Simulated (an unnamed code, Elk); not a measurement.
**InTe by two all-electron programs**

```yaml
crystal:
  lattice:
    - [0.00000, 3.11983, 3.11983]
    - [3.11983, 0.00000, 3.11983]
    - [3.11983, 3.11983, 0.00000]
  atoms:
    - { symbol: In, position: [0.00000, 0.00000, 0.00000] }
    - { symbol: Te, position: [0.50000, 0.50000, 0.50000] }
```

Atoms are numbered in the order listed.

The cell is the one relaxed in the Materials Project (mp-2597), not relaxed further here; entries there can be hypothetical.

Spin–orbit coupling is left out, though it moves levels of the heavy atoms by tenths of an eV or more.

All numbers are computed: DFT, PBE, all-electron LAPW, scalar-relativistic (unnamed code); DFT, PBE, all-electron APW+lo, Dirac cores, scalar-relativistic bands (Elk 11.2.3 with local patches).

For LAPW: a Γ-centred 9×9×9 k mesh, Fermi–Dirac smearing of 0.08 eV, basis error target 0.25 meV/atom, no spin polarisation. Elk uses a Γ-centred 9×9×9 k mesh, Fermi–Dirac smearing of 0.0544 eV, R·Kmax = 8 on the mean sphere radius, lmax = 10.

Levels are in eV from the Fermi level of each run, named by the unnamed code's filling and matched by band index.

(1) Give the gap or its absence and band levels at some symmetry points as each program finds them.

(2) How closely do the listed levels (all under 8 eV) agree, and where least?

Answers

(1) Gap: none: with an odd electron count and no spin polarisation the bands can't all be full, a metal in this set-up (spin order or a larger cell could open a gap).
```json
{"quantity": "third level below zero at K (0.375, 0.375, 0.750)", "unnamed code": "-4.646", "Elk": "-4.662", "difference": "-0.016"}
{"quantity": "highest filled level at K (0.375, 0.375, 0.750)", "unnamed code": "-1.453", "Elk": "-1.472", "difference": "-0.019"}
{"quantity": "lowest empty level at K (0.375, 0.375, 0.750)", "unnamed code": "3.964", "Elk": "3.955", "difference": "-0.009"}
{"quantity": "third level below zero at W (0.500, 0.250, 0.750)", "unnamed code": "-5.403", "Elk": "-5.426", "difference": "-0.023"}
{"quantity": "highest filled level at W (0.500, 0.250, 0.750)", "unnamed code": "-4.281", "Elk": "-4.297", "difference": "-0.016"}
{"quantity": "lowest empty level at W (0.500, 0.250, 0.750)", "unnamed code": "0.205", "Elk": "0.189", "difference": "-0.016"}
{"quantity": "third empty level at W (0.500, 0.250, 0.750)", "unnamed code": "5.249", "Elk": "5.247", "difference": "-0.002"}
{"quantity": "third level below zero at X (0.500, 0.000, 0.500)", "unnamed code": "-4.030", "Elk": "-4.056", "difference": "-0.026"}
{"quantity": "highest filled level at X (0.500, 0.000, 0.500)", "unnamed code": "-3.176", "Elk": "-3.192", "difference": "-0.016"}
{"quantity": "lowest empty level at X (0.500, 0.000, 0.500)", "unnamed code": "2.827", "Elk": "2.818", "difference": "-0.009"}
```

(2) On average within 15 meV; the largest difference is 26 meV, for the third level below zero at X (0.500, 0.000, 0.500). Mesh, smearing or basis can differ between the runs, so the differences give a measure of numerical error and don't rank the programs.

Wall times with 2 atoms in the input: unnamed code, 13 s, on one thread (processor not recorded). The unnamed code was a development build.
